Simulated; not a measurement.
# Al2O3: random displacements

Theory: DFT LDA, scalar-relativistic, plane waves, PAW. Settings: plane waves to 420 eV, k-mesh 12×12×12 (Γ-centred), Gaussian smearing 0.05 eV. No spin polarisation. Energies are free energies at this smearing, counted from the undisturbed cell; pressure is positive in compression.

Reference structure (relaxed at this level; this form isn't the usual structure):

```xyz
5
Lattice="1.4941 0.8626 5.7180 -1.4941 0.8626 5.7180 0.0000 -1.7252 5.7180" Properties=species:S:1:pos:R:3 pbc="T T T"
Al    0.0000    0.0000   13.8436
Al    0.0000    0.0000    5.2604
O     0.0000    0.0000   16.6712
O     0.0000    0.0000    7.1685
O     0.0000    0.0000    3.3204
```

The atoms are displaced (Å, in the unstrained cell):

```
atom ux uy uz
 Al1   0.073   0.128  -0.002
 Al2   0.403   0.269  -0.074
  O3  -0.066  -0.121   0.129
  O4  -0.205  -0.167  -0.057
  O5  -0.205  -0.109   0.003
```

Strain (Voigt, engineering shear): (0.0110, 0.0032, -0.0081, -0.0005, -0.0229, -0.0046).

Task: What are the energy change, the stress and the forces?

Result: ΔE = 2940.4 meV/atom; stress (xx, yy, zz, yz, xz, xy; compression positive) (242.55, 48.71, 10.93, 18.40, 37.54, 115.05) GPa; gap on the mesh 3.66 eV.
```
atom Fx (eV/Å) Fy Fz
 Al1      -2.16   -1.89  -1.12
 Al2     -72.95  -33.68  -9.11
  O3      71.04   32.76   8.23
  O4       3.10    1.59   0.11
  O5       0.97    1.22   1.88
```

Cost: 1 run of about 0.61 core-minutes, on Oxide Virtual Turin-like Processor (Zen 5) (shared hosts).